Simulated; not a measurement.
# Mg2Si: equation of state

An exercise on one series of results from a longer session: the logs are not shown, and one member is left open.

Program: an electronic-structure code. Level of theory: DFT LDA, scalar-relativistic. These are calculated values, not measurements.

## The starting structure

The structure is cubic, space group Fm-3m (No. 225). The conventional cell has a = 6.390 Å, b = 6.390 Å, c = 6.390 Å, α = 90.00°, β = 90.00°, γ = 90.00°. Mg (site symmetry -43m) is surrounded by 4 Si at 2.77 Å. Around Si (site symmetry m-3m) lie 8 Mg at 2.77 Å.

As a file:

```
CELL_PARAMETERS angstrom
0.00000 3.19500 3.19500
3.19500 0.00000 3.19500
3.19500 3.19500 0.00000
ATOMIC_POSITIONS crystal
Mg 0.25000 0.25000 0.25000
Mg 0.75000 0.75000 0.75000
Si 0.00000 0.00000 0.00000
```

Atoms are numbered in the order of the input: Mg1, Mg2, Si3.

Set-up of the first run:

input.yaml reads:

```yaml
crystal:
  lattice:
    - [0.0, 3.151819031, 3.151819031]
    - [3.151819031, 0.0, 3.151819031]
    - [3.151819031, 3.151819031, 0.0]
  atoms:
    - { symbol: Mg, position: [0.25, 0.25, 0.25] }
    - { symbol: Mg, position: [0.75, 0.75, 0.75] }
    - { symbol: Si, position: [0.0, 0.0, 0.0] }
kpoints:
  mp_grid: { grid: [11, 11, 11] }
  band_path:
    path:
      - [0.0, 0.0, 0.0]
      - [0.5, 0.0, 0.5]
      - [0.625, 0.25, 0.625]
      - [0.375, 0.375, 0.75]
      - [0.0, 0.0, 0.0]
      - [0.5, 0.5, 0.5]
      - [0.5, 0.25, 0.75]
      - [0.5, 0.0, 0.5]
    npoints: 5
scf:
  occupations: { method: fermi_dirac, width: 0.05 }
hamiltonian:
  xc: lda
  pseudopotentials: { kind: all_electron, lapw: { basis_error: 0.001 } }
output:
  forces: true
  stress: true
  eigenvalues: true
```

Run with:

```sh
$ dft run input.yaml --threads 1 --pin off --max-ram 4096MiB --backend cpu --events-out ev --progress --plain --runs-dir out
```

Among the steps run: Volume × 0.96, LAPW; Volume × 0.96, PAW; Volume × 0.96, crystal datasets; Volume × 0.99, LAPW; Volume × 0.99, PAW; Volume × 0.99, crystal datasets; Volume × 1.02, LAPW; Volume × 1.02, PAW; Volume × 1.02, crystal datasets; Volume × 1.06, LAPW; Volume × 1.06, PAW; Volume × 1.06, crystal datasets.

One of the session's tables, all rows but one given; the rest of the session is left out.

```
          method  volume (Å³/atom)  pressure (GPa)  gap on the k mesh (eV)
            LAPW            20.873           -1.17                    0.20
            LAPW            21.526           -2.73                    0.23
            LAPW            22.178           -4.06                    0.26
            LAPW            23.048           -5.52                    0.22
             PAW            20.873               ?                       ?
             PAW            21.526           -2.74                    0.23
             PAW            22.178           -4.07                    0.26
             PAW            23.048           -5.53                    0.22
crystal datasets            20.873           -1.17                    0.20
crystal datasets            21.526           -2.73                    0.23
crystal datasets            22.178           -4.06                    0.26
crystal datasets            23.048           -5.52                    0.22
```

Estimate the missing values for PAW, 20.873.

As computed: pressure (GPa): -1.18; gap on the k mesh (eV): 0.19. In the column «pressure (GPa)» it lies between crystal datasets, 21.526 (-2.73) and LAPW, 20.873 (-1.17).

Limits of these values: Warnings in the runs' records: crystal datasets made.

Timing: 12 timed runs behind this (inputs of 3 atoms) took 3.9 to 11 s of wall time each (median 4.6 s), on one thread of Arm Neoverse V1. The hosts were shared, so the times are rough. The program was a development build.
